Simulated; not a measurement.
## EuNiGe3

The computed numbers are results of PBE+U (U_eff = 6 eV on Eu 4f), scalar-relativistic (collinear spin) in a plane-wave PAW code at 420 eV, Γ-centred 6×6×6 mesh, 0.05 eV Gaussian smearing. The datasets are the program's generated set soft_2.

```
CELL_PARAMETERS angstrom
-2.19122 2.19122 4.98696
2.19122 -2.19122 4.98696
2.19122 2.19122 -4.98696
ATOMIC_POSITIONS crystal
Eu 0.99989 0.99989 0.00000
Ge 0.24770 0.74770 0.50000
Ge 0.74770 0.24770 0.50000
Ge 0.58318 0.58318 0.00000
Ni 0.34703 0.34703 0.00000
```

The chain of runs began from a structure of the Materials Project database, expanded in volume; all values here are this work's own. Such entries can be computed or ordered models and not known phases.

Starting moments: Eu 7.6; Ni 0.1 μB on each such atom, all parallel.

The open shells were started in several ways at this geometry:
- carried from the relaxation
- from atoms, symmetry kept, no search for lower states
- from atoms, default search
- from atoms, wider search

Question: Do they end in different states?

Answer: No. All 4 end within 0.5 meV/atom, with a gap of zero (metallic), spin moments Eu 6.90 μB and occupations Eu1 up: 0.99 0.99 0.99 0.99 1.00 1.00 1.00; Eu1 down: 0.00 0.00 0.00 0.00 0.00 0.00 0.00.

Spin–orbit coupling, which matters for such heavy elements, is left out. Site moments are of spin, integrated over atomic spheres. The k-mesh is coarse, so small energy differences aren't converged.

Run times: 5 of the runs behind this (inputs of 5 atoms) took 12 s to 2.1 min of wall time each (median 77 s), on 4 threads of Arm Neoverse V2. Launch command: `dft run input.yaml --threads 4 --pin off --max-ram 7168MiB --backend cpu --events-out ev --progress --plain --runs-dir out`. The hosts were shared with other jobs. The program was a development build.
